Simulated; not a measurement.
The system is TaRu.

```
Ta Ru
1.0
     3.05300    0.00000    0.00000
     0.00000    3.05300    0.00000
     0.00000    0.00000    3.38900
Ta Ru
1 1
Direct
  0.50000 0.50000 0.50000
  0.00000 0.00000 0.00000
```

| Item | Value |
| --- | --- |
| Program | unnamed code |
| Task | single point |
| Functional | PBEsol |
| Potentials or basis | all-electron LAPW, scalar-relativistic |
| Cutoff | 274 eV (chosen from the basis error) |
| Basis error allowed | 0.001 eV/atom |
| k mesh | 9 × 9 × 8 |
| Occupations | fermi-dirac, width 0.05 eV |
| Spin | no spin polarisation |

On this cell: pressure -5.0 GPa; largest force under 0.003 eV/Å; band gap on the k mesh none (metal or under the smearing width).

The same run follows on a disturbed copy (atoms moved at random, drawn with an rms of 0.05 Å):

```
Ta Ru
1.0
     3.05300    0.00000    0.00000
     0.00000    3.05300    0.00000
     0.00000    0.00000    3.38900
Ta Ru
1 1
Cartesian
  1.5321 1.5535 1.6426
  0.0031 -0.0203 -0.0122
```

Problem. What changes?

Solution. The energy (extrapolated to zero smearing) moves by +4.6 meV/atom; pressure -4.7 GPa; largest force 0.302 eV/Å; band gap on the k mesh none (metal or under the smearing width).

Forces in eV/Å, atoms in the order of the input:
```
Ta  -0.012 -0.235  0.190
Ru   0.012  0.235 -0.190
```

Stress tensor (GPa, compression positive):
```
-4.90  0.01  0.00
 0.01 -5.05 -0.03
 0.00 -0.03 -4.09
```

The runs don't all hold the same shells in valence.

Timing: of two timed runs behind this (PBEsol single point; inputs of 2 atoms), the shorter took 39 s of wall time and the longer 5.3 min, on one thread of Arm Neoverse V2. Launch command: `dft run input.yaml --threads 1 --pin off --max-ram 3072MiB --backend cpu --events-out ev --progress --plain --runs-dir out`. The hosts were shared, and the program was a development build.
